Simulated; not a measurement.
## Ca3BiN, settings compared

input.yaml:

```yaml
crystal:
  lattice:
    - [4.878965, 0.0, 0.0]
    - [0.0, 4.878965, 0.0]
    - [0.0, 0.0, 4.878965]
  atoms:
    - { symbol: "N", position: [0.5, 0.5, 0.5] }
    - { symbol: Bi, position: [0.0, 0.0, 0.0] }
    - { symbol: Ca, position: [0.0, 0.5, 0.5] }
    - { symbol: Ca, position: [0.5, 0.0, 0.5] }
    - { symbol: Ca, position: [0.5, 0.5, 0.0] }
  symmetry: { tolerance: 0.0003 }
kpoints:
  mp_grid: { grid: [4, 4, 4], shift: [0, 0, 0] }
magnetization:
  spin_polarized: false
scf:
  occupations: { method: fermi_dirac }
hamiltonian:
  pseudopotentials: { kind: paw }
  xc: pbe
basis:
  ecutwfc: 420
output:
  forces: true
  stress: true
  eigenvalues: true
  write_density: true
  write_potential: true
  elf: true
  volumetric_format: npy
```

The command:

```bash
dft run input.yaml --threads 1 --pin off --max-ram 2560MiB --backend cpu --events-out ev --progress --plain --runs-dir out
```

Origin of the cell: a database entry, scaled a little.

The smearing width isn't typed, so it takes its default of 0.1 eV.

Output of this run (shortened):

```
Pseudopotentials: kind: paw
Pseudopotential: N, paw, valence charge 5, recommended cutoff 420 eV (normal), N.paw
Pseudopotential: Bi, paw, valence charge 15, recommended cutoff 420 eV (normal), Bi.paw
Pseudopotential: Ca, paw, valence charge 10, recommended cutoff 420 eV (normal), Ca.paw
Functional definition: PBE
  exchange = pbe_x(kappa = kappa, mu = beta*pi^2/3)
  correlation = pbe_c(beta = beta)
Crystal: 5 atoms, lattice volume = 116.140 Å³
Basis set: ecut = 420 eV, 2301 PW (Γ), exchange–correlation on 72×72×72 points (8 copies of the dense FFT grid, shifted against one another)
Bands: 30, of which v1, the nominal top of the filled ones, is band 25 counted from 1 (24 counted from 0)
Symmetry: 48 space group operations
Space group: Pm-3m (ITA 221), of the structure as read, at distance tolerance 1.5e-3 Å
[… 7 lines left out …]
Initial density: superposition of atomic densities (neutral atoms: chi_scale 0, normalization atom), corrected by the library's trained network
Functional: x = pbe(κ = 0.804, μ = 0.219515), c = pbe(β = 0.066725)
SCF iter   1: F=—  HF=-18236.221016 eV  Δρ=7.46e-4  dr2=8.18e-4
SCF iter   2: F=—  HF=-18236.222380 eV  Δρ=7.41e-4  dr2=9.52e-4
SCF iter   3: F=—  HF=-18236.222292 eV  Δρ=3.62e-4  dr2=1.86e-4
SCF iter   4: F=—  HF=-18236.222325 eV  Δρ=2.81e-4  dr2=1.21e-4
SCF iter   5: F=—  HF=-18236.222300 eV  Δρ=4.50e-5  dr2=2.60e-6
SCF iter   6: F=—  HF=-18236.222565 eV  Δρ=3.33e-5  dr2=1.99e-6
SCF iter   7: F=-18236.222564 eV  HF=-18236.222564 eV  Δρ=6.93e-6  dr2=9.28e-8
SCF 1 converged in 7 iterations: F = -18236.222564 eV  dr2 = 9.28e-8
SCF converged after 7 iterations
Free energy (F): -18236.222564 eV
Harris-Foulkes:  -18236.222564 eV  (|F-HF|=7.07e-8)
Internal energy: -18236.215990 eV  (E = F + TS)
E sigma→0 (E₀):  -18236.219277 eV
Entropy (-TS):   -0.006575 eV (-1.315 meV/atom)
Fermi energy:    9.442291 eV
--- Per-component energies (eV) ---
  E_band       = -455.777629
  E_kinetic    = 1271.631708
  E_local      = -3711.580488  (includes V_loc(G=0)·N_el)
  E_nonlocal   = 793.791484
  E_hartree    = 1213.553557
  E_xc         = -625.304799
  E_vxc        = -737.573245  (∫ρ·V_xc dr)
  E_paw        = -13366.068755  (= ΣΔE_a)
  E_vpaw       = -499.148965  (= ΣTr[D̂ρ^β])
  E_aug_tail   = -0.000393  (compensation charges beyond the density's cutoff)
  E_ewald      = -3812.238304
  E_smearing   = -0.006575  (= −TS)
  Σ components = -18236.222564   (vs F -18236.222564, Δ=0.00e0)
--- Forces (eV/Å), atoms counted from 1 ---
  atom   1  N      0.000000    -0.000000    -0.000000
  atom   2  Bi    -0.000000    -0.000000     0.000000
  atom   3  Ca     0.000000     0.000000     0.000000
  atom   4  Ca    -0.000000    -0.000000    -0.000000
  atom   5  Ca     0.000000    -0.000000     0.000000
  max |Σ_I F_I| component: 0.0 eV/Å
--- Stress (GPa, compression-positive) ---
        1.138557       0.000000       0.000000
        0.000000       1.138557       0.000000
        0.000000       0.000000       1.138557
  P = ⅓ Tr σ = 1.1386 GPa (11.386 kbar)
```

The same input was run again with these changes:

1. `scf.mixing.preconditioner` default → resta; `scf.convergence.dr2_threshold` default → 1.0e-08
2. `basis.ecutwfc` 420 → "800 eV"
3. `kpoints.mp_grid.grid` [4, 4, 4] → [3, 3, 3]
4. `scf.n_extra_bands` default → 0; `scf.occupations` { method: fermi_dirac } → { method: fermi_dirac, width: 0.3 }; `scf.max_iter` default → 60

```json
{"run": "base", "end": "converged", "SCF iterations": "7", "P (GPa)": "1.14", "max force component (eV/Å)": "0.000", "moment (μB)": "–", "ΔE(σ→0) (meV/atom)": "0"}
{"run": "1", "end": "converged", "SCF iterations": "8", "P (GPa)": "1.14", "max force component (eV/Å)": "0.000", "moment (μB)": "–", "ΔE(σ→0) (meV/atom)": "0.00"}
{"run": "2", "end": "converged", "SCF iterations": "7", "P (GPa)": "1.14", "max force component (eV/Å)": "0.000", "moment (μB)": "–", "ΔE(σ→0) (meV/atom)": "-1.42"}
{"run": "3", "end": "converged", "SCF iterations": "7", "P (GPa)": "1.21", "max force component (eV/Å)": "0.000", "moment (μB)": "–", "ΔE(σ→0) (meV/atom)": "17.29"}
{"run": "4", "end": "input refused", "SCF iterations": "0", "P (GPa)": "–", "max force component (eV/Å)": "–", "moment (μB)": "–", "ΔE(σ→0) (meV/atom)": "–"}
```

Energies are compared only where functional, datasets, charge and starting cell are the same.

Not properties of the system: run 3 (too coarse or loose: `kpoints.mp_grid.grid` = [3, 3, 3]).

Caveats of the base run: no spin-orbit coupling, though heavy elements are present; the k mesh is coarse if the cell is a metal.

Time of the base run: 2.5 s on 1 thread of Intel(R) Xeon(R) Platinum 8488C (Sapphire Rapids), on a shared host, peak memory 0.5 GiB, from the program's own first density.
